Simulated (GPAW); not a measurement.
# PbO (Litharge) (P4/nmm) in GPAW: notebook

The runs below take PbO (Litharge) through equation of state, band structure, dielectric tensor, with r2SCAN, PBE.

Everything below comes from runs of GPAW 26.7.0. Logs are shortened: lines on timing, memory, paths and dates and some standing lists are left out, and cuts for length are marked. The log counts tension as positive stress, the text compression.

**1. Starting point**

The structure is tetragonal, space group P4/nmm (No. 129). Conventional cell: a = 3.990 Å, b = 3.990 Å, c = 5.010 Å, α = 90.00°, β = 90.00°, γ = 90.00°. Pb (site symmetry 4mm) is surrounded by 4 O at 2.33 Å. Around O (site symmetry -4m2) lie 4 Pb at 2.33 Å.

**2. Equation of state, r2SCAN**

Contents of run.py:

```python
from ase import Atoms
from ase.eos import EquationOfState
from ase.io import Trajectory
from ase.units import GPa
from ase.parallel import parprint
from gpaw import GPAW, PW

atoms = Atoms(['Pb', 'Pb', 'O', 'O'],
              cell=[[3.99, 0.0, 0.0],
                    [0.0, 3.99, 0.0],
                    [0.0, 0.0, 5.01]],
              scaled_positions=[[0.5, 0.0, 0.76],
                                [0.0, 0.5, 0.24],
                                [0.5, 0.5, 0.0],
                                [0.0, 0.0, 0.0]],
              pbc=True)

traj = Trajectory('eos.traj', 'w')
volumes, energies = [], []
for x in [0.94, 0.96, 0.98, 1.0, 1.02, 1.04, 1.06]:
    a = atoms.copy()
    a.set_cell(atoms.cell * x**(1 / 3), scale_atoms=True)
    calc = GPAW(mode=PW(800),
                xc='MGGA_X_R2SCAN+MGGA_C_R2SCAN',
                kpts={'size': (5, 5, 4), 'gamma': True},
                occupations={'name': 'fermi-dirac', 'width': 0.05},
                nbands=33,
                convergence={'density': 1e-05, 'energy': 1e-05},
                maxiter=150,
                txt=f'eos-{x:.2f}.txt')
    a.calc = calc
    energies.append(a.get_potential_energy(force_consistent=True))
    volumes.append(a.get_volume())
    p = -a.get_stress()[:3].mean() / GPa
    calc.write(f'eos-{x:.2f}.gpw')
    traj.write(a)
    parprint(f'{x:.2f} {volumes[-1]:10.4f} A^3 {energies[-1]:14.6f} eV {p:9.3f} GPa', flush=True)

v0, e0, B = EquationOfState(volumes, energies, eos='birchmurnaghan').fit()
parprint(f'V0 = {v0:.4f} A^3, E0 = {e0:.6f} eV, B0 = {B / GPa:.2f} GPa')
```

Potentials or basis: GPAW PAW data sets (gpaw-data 1.2.1), pw.

Launch:

```sh
$ OMP_NUM_THREADS=1 mpirun -n 4 gpaw python run.py
```

What it wrote:

```text
__  _  _
 | _ |_)|_||  |
 |__||  | ||/\| - 26.7.0

Input parameters:
  mode=PW(ecut=800.0),
  convergence={'density': 1e-05, 'energy': 1e-05},
  kpts=MonkhorstPack(size=(5, 5, 4), gamma=True),
  maxiter=150,
  nbands=33,
  occupations=Occupations(name='fermi-dirac', width=0.05),
  xc=XC(name='MGGA_X_R2SCAN+MGGA_C_R2SCAN')

Diagonalizing LCAO Hamiltonian
Converting LCAO to pw mode
   .---------.
  /|         |
 * |         |
 | |  Pb     |
 | |         |
 | |         |
 |Pb---------.
 |/    O    /
 O---------*

Atoms  # Å, Bohr magnetons
|   | symbol |        x |        y |        z |    initial magnetic moments |
|---|--------|----------|----------|----------|-----------------------------|
| 0 |     Pb | 1.954274 | 0.000000 | 3.729872 | ( 0.0000,  0.0000,  0.0000) |
| 1 |     Pb | 0.000000 | 1.954274 | 1.177854 | ( 0.0000,  0.0000,  0.0000) |
| 2 |      O | 1.954274 | 1.954274 | 0.000000 | ( 0.0000,  0.0000,  0.0000) |
| 3 |      O | 0.000000 | 0.000000 | 0.000000 | ( 0.0000,  0.0000,  0.0000) |

Unit cell  # Å
| periodic |        x |        y |        z |  lengths |    angles |
|----------|----------|----------|----------|----------|-----------|
|      yes | 3.908549 | 0.000000 | 0.000000 | 3.908549 | 90.000000 |
|      yes | 0.000000 | 3.908549 | 0.000000 | 3.908549 | 90.000000 |
|      yes | 0.000000 | 0.000000 | 4.907726 | 4.907726 | 90.000000 |

Number of symmetries: 8
Symmetry operations  # r_c * U_cc + t_c -> r_c
|   | kind |            matrix            |
|---|------|------------------------------|
| 0 |  E   |  1, 0, 0,  0, 1, 0,  0, 0, 1 |
| 1 |  σ   |  1, 0, 0,  0,-1, 0,  0, 0, 1 |
| 2 |  C2  |  0, 1, 0,  1, 0, 0,  0, 0,-1 |
| 3 |  S4  |  0, 1, 0, -1, 0, 0,  0, 0,-1 |
| 4 |  S4  |  0,-1, 0,  1, 0, 0,  0, 0,-1 |
| 5 |  C2  |  0,-1, 0, -1, 0, 0,  0, 0,-1 |
| 6 |  σ   | -1, 0, 0,  0, 1, 0,  0, 0, 1 |
| 7 |  C2  | -1, 0, 0,  0,-1, 0,  0, 0, 1 |

BZ-sampling:
  Number of BZ points: 100
  Number of IBZ points: 18

  Monkhorst-Pack size: [5, 5, 4]
  Monkhorst-Pack shift: [0.0, 0.0, 0.125]

K-points  # in reciprocal-cell coordinates
|     |                                coordinates |     weight |
|-----|--------------------------------------------|------------|
|   0 | (  0.00000000,   0.00000000,   0.00000000) | 0.01000000 |
|   1 | (  0.00000000,   0.00000000,   0.25000000) | 0.02000000 |
|   2 | (  0.00000000,   0.00000000,   0.50000000) | 0.01000000 |
|   3 | (  0.20000000,   0.00000000,   0.00000000) | 0.04000000 |
|   4 | (  0.20000000,   0.00000000,   0.25000000) | 0.08000000 |
|   5 | (  0.20000000,   0.00000000,   0.50000000) | 0.04000000 |
|   6 | (  0.20000000,   0.20000000,   0.00000000) | 0.04000000 |
|   7 | (  0.20000000,   0.20000000,   0.25000000) | 0.08000000 |
|   8 | (  0.20000000,   0.20000000,   0.50000000) | 0.04000000 |
|   9 | (  0.40000000,   0.00000000,   0.00000000) | 0.04000000 |
| ... |                                            |            |
|  17 | (  0.40000000,   0.40000000,   0.50000000) | 0.04000000 |

Plane wave coefficients: 3869
Cutoff: 800.0 eV

Spin-components: 1 (collinear spins)
Bands:           33
Projectors:      22
Spin-degeneracy: 2
Datatype:        complex128

Parallelization:
  kpt:    4
  domain: 1
  band:   1

Density:
  Valence electrons: 40.0
  Components: 1
  Grid points: [27 27 35]
  Charge: 0.0  # |e|

Potential:
  Grid points: [27 27 35]

species:
  Pb:
    name:    Lead
    Z:       82.0
    valence: 14
    core:    68
    charge:  0.0  # [|e|]
    compensation charges:
      type: gauss
      rc: 0.38  # [Å]
      lmax: 2
    cutoffs:
      filter: 2.36  # [Å]
      core: 2.43  # [Å]
    projectors
    | kind |    occ | energy [eV] | rcut [Å] |
    |------|--------|-------------|----------|
    |   6s |  2.000 |     -11.969 |    1.259 |
    |   6p |  2.000 |      -3.506 |    1.275 |
    |   5d | 10.000 |     -21.211 |    1.217 |
    |    s |        |      15.243 |    1.259 |
    |    p |        |      23.705 |    1.275 |
    |    d |        |       6.001 |    1.217 |

    Using partial waves for Pb as LCAO basis

  O:
    name:    Oxygen
    Z:       8.0
    valence: 6
    core:    2
    charge:  0.0  # [|e|]
    compensation charges:
      type: gauss
      rc: 0.21  # [Å]
      lmax: 2
    cutoffs:
      filter: 1.17  # [Å]
      core: 0.83  # [Å]
    projectors
    | kind |    occ | energy [eV] | rcut [Å] |
    |------|--------|-------------|----------|
    |   2s |  2.000 |     -23.961 |    0.688 |
    |   2p |  4.000 |      -9.029 |    0.598 |
    |    s |        |       3.251 |    0.688 |
    |    p |        |      18.182 |    0.598 |
    |    d |        |       0.000 |    0.619 |

    Using partial waves for O as LCAO basis

Reference energy: -1138630.631331  # eV

eigensolver:
  PPCG
  Converge bands: occupied
  niter=2

density mixing:
  MSR1-Mixer
  Pratt-step length: 0.05
  Maximum mixing coefficient: 0.75
  Old densities: 10
  SVD Regularization: 0.005
  Good broyden scale: 1.0
  Trust region scale: 1.0
  Backstep threshold: 4.0
  History deletion threshold: 6.0
  Fourier metric: weight=20.0, sigma=0.015

occupation numbers:
  Fermi-Dirac:
    width: 0.0500  # eV

poisson solver:
  ecut: 6400.0  # eV

xc functional:
  name: MGGA_X_R2SCAN+MGGA_C_R2SCAN with 2 nearest neighbor stencil

convergence criteria:
- Maximum integral of absolute [dens]ity change: 1e-05 electrons / valence electron
- Maximum [total energy] change in last 3 cyles: 1e-05 eV / valence electron
- Maximum integral of absolute [eigenst]ate change: 4e-08 eV^2 / valence electron
maximum number of iterations: 150

SCF iterations
|iter     | |      energy | eigst |  dens |
|---------|-|-------------|-------|-------|
|iter:   1| |  -73.137653 | +0.19 |       |
|iter:   2| |  -60.905683 | -0.89 | -0.98 |
|iter:   3| |  -58.617034 | -0.37 | -1.02 |
|iter:   4| |  -58.550658 | -1.76 | -1.47 |
|iter:   5| |  -58.574213 | -2.63 | -1.72 |
|iter:   6| |  -58.573916 | -3.85 | -2.80 |
|iter:   7| |  -58.573888c| -4.45 | -2.98 |
|iter:   8| |  -58.573984c| -5.10 | -3.20 |
|iter:   9| |  -58.573985c| -6.46 | -4.19 |
|iter:  10| |  -58.573986c| -6.97 | -4.68 |
|iter:  11| |  -58.573986c| -7.49c| -5.18c|

Converged in 11 steps
Energy contributions relative to reference atoms: (reference = -1138630.631331)

Energy contributions:
  Kinetic:          70.321339
  Coulomb:         -65.405607
  Zero:             -0.003120
  External:          0.000000
  Xc:              -63.486599
  Entropy:          -0.000000
  Spinorbit:         0.000000
  ----------------------------
  Free energy:     -58.573986
  Extrapolated:    -58.573986

dipole moment: (-27.304962, -27.304962, -27.596451)  # |e|*Ang

Fermi level: 7.118
Eigenvalues  # (at kpt = [0.000, 0.000, 0.000])
| band index |      eig [eV] | occ [0-2] |
|------------|---------------|-----------|
|          0 |       -13.755 |     2.000 |
|        ... |               |           |
|         12 |        -1.282 |     2.000 |
|         13 |        -0.808 |     2.000 |
|         14 |         1.369 |     2.000 |
|         15 |         1.369 |     2.000 |
|         16 |         4.100 |     2.000 |
|         17 |         4.144 |     2.000 |
|         18 |         4.144 |     2.000 |
|         19 |         6.262 |     2.000 |
|         20 |         9.192 |     0.000 |
|         21 |        12.238 |     0.000 |
|         22 |        12.279 |     0.000 |
|         23 |        12.279 |     0.000 |
|         24 |        13.466 |     0.000 |
|         25 |        13.466 |     0.000 |
|         26 |        14.126 |     0.000 |
|         27 |        14.868 |     0.000 |
|        ... |               |           |
|         32 |        23.721 |     0.000 |

Gap: 1.778 eV
Transition (v -> c):
  (s=0, k=0, n=19, [0.00, 0.00, 0.00]) -> (s=0, k=15, n=20, [0.40, 0.40, 0.00])
Direct/indirect transitions are different
Direct gap: 2.931 eV
Transition at: (s=0, k=0, n=19, [0.00, 0.00, 0.00])

Stress tensor  # eV/Ang^3
|         x |         y |         z |
|-----------|-----------|-----------|
| -0.035387 |  0.000000 |  0.000000 |
|  0.000000 | -0.035387 |  0.000000 |
|  0.000000 |  0.000000 | -0.029042 |

# Writing to eos-0.94.gpw (mode='')
```

It took 2.8 min on 4 MPI ranks of Intel Xeon 6975P-C (Granite Rapids), shared host; peak memory 0.89 GiB.

What came out:

```
Equilibrium volume                        : 19.80 Å³/atom (rough: see the caveat)
Bulk modulus at fixed shape and positions : 87 GPa (rough)
```

Energy against volume, from the lowest point:
```
volume (Å³/atom)  energy (meV/atom)
          18.744              16.77
          19.142               6.12
          19.541               0.71
          19.940               0.00
          20.339               3.47
          20.738              10.70
          21.136              21.28
```

Caveat: the cell was scaled at fixed shape and fractional positions, which overstates the stiffness of a crystal with free parameters, most of all of layers and chains; the PAW data sets were made with another functional, which shifts forces and pressure a little. The run has no spin-orbit coupling, so splittings on Pb are missing.

**3. Band structure, r2SCAN**

Contents of run.py:

```python
from ase import Atoms
from ase.dft.bandgap import bandgap
from ase.io import write
from ase.units import GPa
from gpaw import GPAW, PW

atoms = Atoms(['Pb', 'Pb', 'O', 'O'],
              cell=[[3.99, 0.0, 0.0],
                    [0.0, 3.99, 0.0],
                    [0.0, 0.0, 5.01]],
              scaled_positions=[[0.5, 0.0, 0.76],
                                [0.0, 0.5, 0.24],
                                [0.5, 0.5, 0.0],
                                [0.0, 0.0, 0.0]],
              pbc=True)

calc = GPAW(mode=PW(800),
            xc='MGGA_X_R2SCAN+MGGA_C_R2SCAN',
            kpts={'size': (5, 5, 4), 'gamma': True},
            occupations={'name': 'fermi-dirac', 'width': 0.05},
            nbands=33,
            convergence={'density': 1e-05, 'energy': 1e-05},
            maxiter=150,
            txt='gpaw.txt')
atoms.calc = calc
energy = atoms.get_potential_energy()
forces = atoms.get_forces()
stress = atoms.get_stress()
calc.write('gs.gpw')
write('result.traj', atoms)
print(f'Energy: {energy:.6f} eV')
print('Forces (eV/A):')
print(forces.round(4))
print('Stress (GPa):', (stress / GPa).round(3))
print('Fermi level:', round(calc.get_fermi_level(), 4), 'eV')
print(f'Gap: {bandgap(calc)[0]:.4f} eV, direct: {bandgap(calc, direct=True)[0]:.4f} eV')

path = atoms.cell.bandpath('GXMGZRAZ,XR,MA', npoints=80, eps=1e-4)
bs_calc = calc.fixed_density(kpts=path, symmetry='off', nbands=50,
                             convergence={'bands': 'CBM+6.0', 'eigenstates': 1e-6}, txt='bands.txt')
bs = bs_calc.band_structure()
bs.write('bs.json')
print(f'Gap on the path: {bandgap(bs_calc)[0]:.4f} eV')
```

Potentials or basis: GPAW PAW data sets (gpaw-data 1.2.1), pw.

Launch:

```sh
$ OMP_NUM_THREADS=1 python run.py
```

gpaw.txt:

```text
__  _  _
 | _ |_)|_||  |
 |__||  | ||/\| - 26.7.0

Input parameters:
  mode=PW(ecut=800.0),
  convergence={'density': 1e-05, 'energy': 1e-05},
  kpts=MonkhorstPack(size=(5, 5, 4), gamma=True),
  maxiter=150,
  nbands=33,
  occupations=Occupations(name='fermi-dirac', width=0.05),
  xc=XC(name='MGGA_X_R2SCAN+MGGA_C_R2SCAN')

Diagonalizing LCAO Hamiltonian
Converting LCAO to pw mode
   .---------.
  /|         |
 * |         |
 | |  Pb     |
 | |         |
 | |         |
 |Pb---------.
 |/    O    /
 O---------*

Atoms  # Å, Bohr magnetons
|   | symbol |        x |        y |        z |    initial magnetic moments |
|---|--------|----------|----------|----------|-----------------------------|
| 0 |     Pb | 1.995000 | 0.000000 | 3.807600 | ( 0.0000,  0.0000,  0.0000) |
| 1 |     Pb | 0.000000 | 1.995000 | 1.202400 | ( 0.0000,  0.0000,  0.0000) |
| 2 |      O | 1.995000 | 1.995000 | 0.000000 | ( 0.0000,  0.0000,  0.0000) |
| 3 |      O | 0.000000 | 0.000000 | 0.000000 | ( 0.0000,  0.0000,  0.0000) |

[... 175 lines left out ...]
  Xc:              -61.325421
  Entropy:          -0.000000
  Spinorbit:         0.000000
  ----------------------------
  Free energy:     -58.641083
  Extrapolated:    -58.641083

dipole moment: (-27.889261, -27.889261, -28.188301)  # |e|*Ang

Fermi level: 6.324
Eigenvalues  # (at kpt = [0.000, 0.000, 0.000])
| band index |      eig [eV] | occ [0-2] |
|------------|---------------|-----------|
|          0 |       -13.919 |     2.000 |
|        ... |               |           |
|         12 |        -1.803 |     2.000 |
|         13 |        -1.464 |     2.000 |
|         14 |         1.044 |     2.000 |
|         15 |         1.044 |     2.000 |
|         16 |         3.587 |     2.000 |
|         17 |         3.665 |     2.000 |
[... 8 lines left out ...]
|         26 |        13.230 |     0.000 |
|         27 |        14.020 |     0.000 |
|        ... |               |           |
|         32 |        22.496 |     0.000 |

Gap: 1.884 eV
Transition (v -> c):
  (s=0, k=0, n=19, [0.00, 0.00, 0.00]) -> (s=0, k=15, n=20, [0.40, 0.40, 0.00])
Direct/indirect transitions are different
Direct gap: 2.812 eV
Transition at: (s=0, k=0, n=19, [0.00, 0.00, 0.00])

Forces  # eV/Ang
|       x |       y |        z |
|---------|---------|----------|
| 0.00000 | 0.00000 |  0.40801 |  # Pb   0
| 0.00000 | 0.00000 | -0.40801 |  # Pb   1
| 0.00000 | 0.00000 |  0.00000 |  # O    2
| 0.00000 | 0.00000 |  0.00000 |  # O    3

Stress tensor  # eV/Ang^3
|        x |        y |        z |
|----------|----------|----------|
| 0.004022 | 0.000000 | 0.000000 |
| 0.000000 | 0.004022 | 0.000000 |
| 0.000000 | 0.000000 | 0.004422 |

# Writing to gs.gpw (mode='')
```

bands.txt:

```text
Diagonalizing LCAO Hamiltonian
Converting LCAO to pw mode
convergence criteria:
- Maximum integral of absolute [eigenst]ate change: 1e-06 eV^2 / valence electron
maximum number of iterations: 150

SCF iterations
|iter     | |      energy | eigst |  dens |
|---------|-|-------------|-------|-------|
[... 87 lines left out ...]
         [0.        , 0.5       , 0.5       ],
         [0.5       , 0.5       , 0.        ],
         [0.5       , 0.5       , 0.07142857],
         [0.5       , 0.5       , 0.14285714],
         [0.5       , 0.5       , 0.21428571],
         [0.5       , 0.5       , 0.28571429],
         [0.5       , 0.5       , 0.35714286],
         [0.5       , 0.5       , 0.42857143],
         [0.5       , 0.5       , 0.5       ]])),
  maxiter=150,
  nbands=50,
  occupations=Occupations(name='fermi-dirac', width=0.05),
  symmetry=Symmetry(point_group=False, time_reversal=False),
  xc=XC(name='MGGA_X_R2SCAN+MGGA_C_R2SCAN')
```

Wall time 27 min (1 thread of Intel Xeon at 2.50GHz (Skylake/Cascade Lake), shared host); peak memory 0.73 GiB.

Results:

```yaml
Free_energy: -58.6411 eV
Pressure: -0.7 GPa
Largest_force: 0.408 eV/Å
Band_gap_along_the_path: 1.43 eV, indirect (least direct gap 2.55 eV)
```

Forces on the atoms (eV/Å):
```
Pb   0.000  0.000  0.408
Pb   0.000  0.000 -0.408
O    0.000  0.000  0.000
O    0.000  0.000  0.000
```

Levels at the corners of the path, in eV from the valence-band top:
| point | band 18 | band 19 | band 20 | band 21 | band 22 | band 23 |
| --- | --- | --- | --- | --- | --- | --- |
| Γ | -1.74 | -1.74 | 0.00 | 2.81 | 5.91 | 5.91 |
| X | -3.09 | -1.75 | -1.75 | 3.74 | 3.74 | 7.02 |
| M | -1.76 | -1.12 | -1.12 | 1.43 | 1.43 | 5.64 |
| Γ | -1.74 | -1.74 | 0.00 | 2.81 | 5.91 | 5.91 |
| Z | -1.77 | -1.77 | -1.04 | 2.39 | 4.26 | 4.26 |
| R | -3.05 | -1.08 | -1.08 | 3.37 | 3.37 | 6.63 |
| A | -2.36 | -1.12 | -1.12 | 3.71 | 3.71 | 5.17 |
| Z | -1.77 | -1.77 | -1.04 | 2.39 | 4.26 | 4.26 |
| X | -3.09 | -1.75 | -1.75 | 3.74 | 3.74 | 7.02 |
| R | -3.05 | -1.08 | -1.08 | 3.37 | 3.37 | 6.63 |
| M | -1.76 | -1.12 | -1.12 | 1.43 | 1.43 | 5.64 |
| A | -2.36 | -1.12 | -1.12 | 3.71 | 3.71 | 5.17 |

Caveat: the PAW data sets were made with another functional, which shifts forces and pressure a little; spin-orbit coupling is left out, which moves the levels of the heavy elements.

(Part 1 of 2 ends here.)
